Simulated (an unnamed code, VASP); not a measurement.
**Two plane-wave programs on Al3Cu**

```
Al Cu
1.0
     3.92415    0.00000    0.00000
     0.00000    3.92415    0.00000
     0.00000    0.00000    3.92415
Al Cu
3 1
Direct
  0.00000 0.50000 0.50000
  0.50000 0.00000 0.50000
  0.50000 0.50000 0.00000
  0.00000 0.00000 0.00000
```

The cell comes from a database or a generator and needn't be the stable form of this composition.

Alike in both runs: task relaxation of cell and atoms; functional PBE; k mesh 7 × 7 × 7; occupations fermi-dirac, width 0.1 eV; no spin polarisation.

|  | VASP | unnamed code |
| --- | --- | --- |
| version | VASP 6.6.1 | unnamed code |
| potentials or method | VASP PAW PBE potentials, release 64 (Al, Cu) | plane waves, PAW |
| plane-wave cutoff (eV) | 600 | 550 |
| valence electrons in the cell | 20 | 28 |

|  | VASP | unnamed code | unnamed code less VASP |
| --- | --- | --- | --- |
| relaxed volume (Å³/atom) | 15.16 | 15.14 | -0.019 |
| relaxed cell length with the largest relative difference (Å) | 3.929 | 3.927 | -0.0016 |

The two sets of potentials don't hold the same shells in valence.
